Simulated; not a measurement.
# SnSO4: 119Sn Mössbauer parameters

Cell: an entry of the Crystallography Open Database (COD) whose atoms were relaxed with PBE, the cell held.

```cif
data_SnSO4
_symmetry_space_group_name_H-M 'Pnma'
_symmetry_Int_Tables_number 62
_cell_length_a 8.7990
_cell_length_b 5.3190
_cell_length_c 7.1150
_cell_angle_alpha 90.000
_cell_angle_beta 90.000
_cell_angle_gamma 90.000
loop_
_atom_site_label
_atom_site_type_symbol
_atom_site_symmetry_multiplicity
_atom_site_Wyckoff_symbol
_atom_site_fract_x
_atom_site_fract_y
_atom_site_fract_z
Sn Sn 4 c 0.2144 0.2500 0.2159
S S 4 c 0.0724 0.2500 0.6826
O9 O 4 c 0.9192 0.2500 0.6002
O13 O 4 c 0.1981 0.2500 0.5385
O17 O 8 d 0.0937 0.0200 0.8033
```

One atom of each set is listed.

Method: Kohn–Sham DFT, PBE, plane waves and PAW, scalar-relativistic, 420 eV cutoff, Γ-centred 3×5×4 k-points, Fermi–Dirac smearing 0.02 eV.

Isomer shifts (against SnO₂) follow from the electron density at the nucleus, δ = α(ρ − ρ₀), with α = 0.099 mm s⁻¹ a₀³ and ρ₀ = 183191.44 a₀⁻³ from a line fitted to 8 measured compounds at this level of theory (rms miss 0.12 mm/s). ΔE_Q = ½eQV_zz(1 + η²/3)^½ with Q = -0.132 b for the 23.9 keV state.

Question: Give the isomer shift and quadrupole splitting of each Sn site.

Answer: 

| site | atoms | first shell | ρ − ρ₀ (a₀⁻³) | δ (mm/s) | ΔE_Q (mm/s) | η |
| --- | --- | --- | --- | --- | --- | --- |
| Sn | 4 | 3 O at 2.30 Å; also 7 O at 2.88–3.19 Å | 42.3 | 4.18 | 1.12 | 0.02 |



Without spin–orbit coupling (the program notes it for Sn) the gradients can shift by some per cent, and by up to a factor of two, as the program warns. Shifts outside the range of the fitted compounds (-0.5 to 3.2 mm/s for Sn) are extrapolations.

Timing: the run behind this (24 atoms in its input) took 4.6 min on one thread of Arm Neoverse V2. The command was `dft run input.yaml --threads 1 --pin off --max-ram 3072MiB --backend cpu --events-out ev --progress --plain --runs-dir out`. The host was shared with other jobs. The program was a development build.
